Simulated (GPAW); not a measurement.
Ta2N:

```xyz
3
Lattice="3.1129 0.0000 0.0000 -1.5564 2.6958 0.0000 0.0000 0.0000 4.8698" Properties=species:S:1:pos:R:3 pbc="T T T"
Ta    0.0000    1.7972    1.2404
Ta    1.5564    0.8986    3.6294
N     0.0000    0.0000    0.0000
```

The cell comes from a database or a generator and needn't be the stable form of this composition.

- Program: GPAW 26.7.0
- Task: relaxation of cell and atoms
- Functional: PBEsol
- Dispersion: D3(BJ)+ATM
- Potentials or basis: PAW data sets generated in the run's folder for this functional
- Cutoff: 800 eV
- Basis: pw
- k mesh: 7 × 7 × 4
- Occupations: fermi-dirac, width 0.05 eV
- Spin: no spin polarisation

At the start: pressure -14.1 GPa; volume 13.62 Å³/atom.

**Question.** Where does the relaxation end?

**Answer.** Over 7 steps the energy falls by 29.4 meV/atom and the volume is 12.96 Å³/atom (-4.8 %); space group P-3m1 (No. 164, to 0.05 Å).

Step by step:
| step | energy change (eV) | largest force (eV/Å) | pressure (GPa) | volume (Å³) |
| --- | --- | --- | --- | --- |
| 1 | 0.0000 | 0.2825 | -14.09 | 40.87 |
| 2 | -0.0517 | 0.1078 | -9.38 | 40.17 |
| 3 | -0.0864 | 0.2035 | 0.34 | 38.91 |
| 4 | -0.0876 | 0.1213 | -0.11 | 38.94 |
| 5 | -0.0883 | 0.0032 | -0.11 | 38.91 |
| 6 | -0.0883 | 0.0091 | 0.00 | 38.90 |
| 7 | -0.0883 | 0.0098 | 0.08 | 38.89 |

Final structure:
```xyz
3
Lattice="3.0670 0.0000 0.0000 -1.5335 2.6561 0.0000 0.0000 0.0000 4.7736" Properties=species:S:1:pos:R:3 pbc="T T T"
Ta    0.0000    1.7707    1.2151
Ta    1.5335    0.8854    3.5585
N     0.0000    0.0000    0.0000
```

Caveat: the real-space grid changes only in steps as the cell moves; pairwise dispersion overbinds metals, which lowers pressure and volume.

The GPAW run behind this (3 atoms in its input) needed 2.9 min of wall time on one thread of Arm Neoverse V2. The host was shared, so the time is rough.
